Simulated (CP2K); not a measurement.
## TaRu under changes of volume

One of the cells (16.185 Å³/atom); the others are scaled copies at fixed shape and fractional positions:

```xyz
2
Lattice="3.1870 0.0000 0.0000 0.0000 3.1870 0.0000 0.0000 0.0000 3.1870" Properties=species:S:1:pos:R:3 pbc="T T T"
Ta    1.5935    1.5935    1.5935
Ru    0.0000    0.0000    0.0000
```

```yaml
Program: CP2K 2026.2
Functional: LDA
Potentials_or_basis: GTH_POTENTIALS Ta GTH-PADE-q13, Ru GTH-PADE-q16; TZVP-MOLOPT-PBE-GTH basis
Density_cutoff: 6123 eV
k_mesh: 8 × 8 × 8
Occupations: fermi-dirac, width 0.01 eV
Spin: no spin polarisation
```

```tsv
volume (Å³/atom)	energy over the lowest point (meV/atom)	pressure (GPa)
15.214	?	?
15.538	0.00	-2.2
15.861	9.32	-7.1
16.185	28.33	-11.7
16.509	56.31	-16.0
16.833	92.66	-20.0
17.156	136.94	-23.8
```

**Question.** What does the run at 15.214 Å³/atom give?

**Answer.** Energy over the lowest point 0.63 meV/atom; pressure 2.8 GPa.

Worked out: A Birch-Murnaghan fit of order 3 (a polynomial in V^(-2/3)) to the other rows has its minimum at 15.40 Å³/atom, just outside them, with B0 = V·E''(V) = 245 GPa (rough, since the energies scatter). It gives 0.75 meV/atom at 15.214 Å³/atom, against the run's 0.63, and -dE/dV = 3.0 GPa, against 2.8.

Energies are extrapolated to zero smearing.

Caveats: the basis of atomic orbitals isn't converged, which shifts pressures, moduli and gaps.

Timing: 7 timed runs behind this (LDA single point; inputs of 2 atoms) needed 78 s to 2.1 min of wall time each (median 83 s), on one thread of Intel Xeon Platinum 8259CL (Skylake/Cascade Lake). Launch command: `OMP_NUM_THREADS=1 cp2k.psmp -i taru_eos.inp -o taru_eos.out`. The hosts were shared, so the times are rough.
